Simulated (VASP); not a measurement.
NaTiO2 under changes of volume

One of the cells (10.825 Å³/atom); the others are scaled copies at fixed shape and fractional positions:

```xyz
4
Lattice="1.5166 0.8756 5.4348 -1.5166 0.8756 5.4348 0.0000 -1.7512 5.4348" Properties=species:S:1:pos:R:3 pbc="T T T"
Ti    0.0000    0.0000    8.1522
Na    0.0000    0.0000    0.0000
O     0.0000    0.0000    3.8510
O     0.0000    0.0000   12.4534
```

The cell comes from a database or a generator and needn't be the stable form of this composition.

```yaml
Program: VASP 6.6.1
Functional: PBE
Potentials_or_basis: VASP PAW PBE potentials, release 64 (Ti_sv, Na_pv, O)
Cutoff: 520 eV
k_mesh: 10 × 10 × 10
Occupations: fermi-dirac, width 0.05 eV
Spin: no spin polarisation
```

```tsv
volume (Å³/atom)	energy over the lowest point (meV/atom)	pressure (GPa)	largest force (eV/Å)
9.976	33.18	14.1	0.856
10.188	?	?	?
10.401	6.74	5.9	0.424
10.825	0.00	-0.8	0.053
11.038	2.83	-3.6	0.112
11.250	9.22	-6.2	0.265
```

Problem. What does the run at 10.188 Å³/atom give?

Solution. Energy over the lowest point 17.23 meV/atom; pressure 9.7 GPa; largest force 0.632 eV/Å.

Worked out: A Birch-Murnaghan fit of order 3 (a polynomial in V^(-2/3)) to the other rows has its minimum at 10.78 Å³/atom with B0 = V·E''(V) = 156 GPa and B' = 4.3 at fixed shape and positions, which overstates the stiffness. It gives 17.26 meV/atom at 10.188 Å³/atom, against the run's 17.23, and -dE/dV = 9.9 GPa, against 9.7.

Energies are extrapolated to zero smearing.

Caveats: an odd number of electrons without spin polarisation forces a metal; a magnetic or distorted state may lie lower.

Time and hardware: 6 timed runs behind this (PBE equation of state; inputs of 4 atoms) took 3.1 to 6 min of wall time each (median 4.1 min), on one MPI rank of Intel Xeon 6975P-C (Granite Rapids). Launch command: `mpirun -np 1 vasp_std > vasp.out`. The hosts were shared with other jobs.
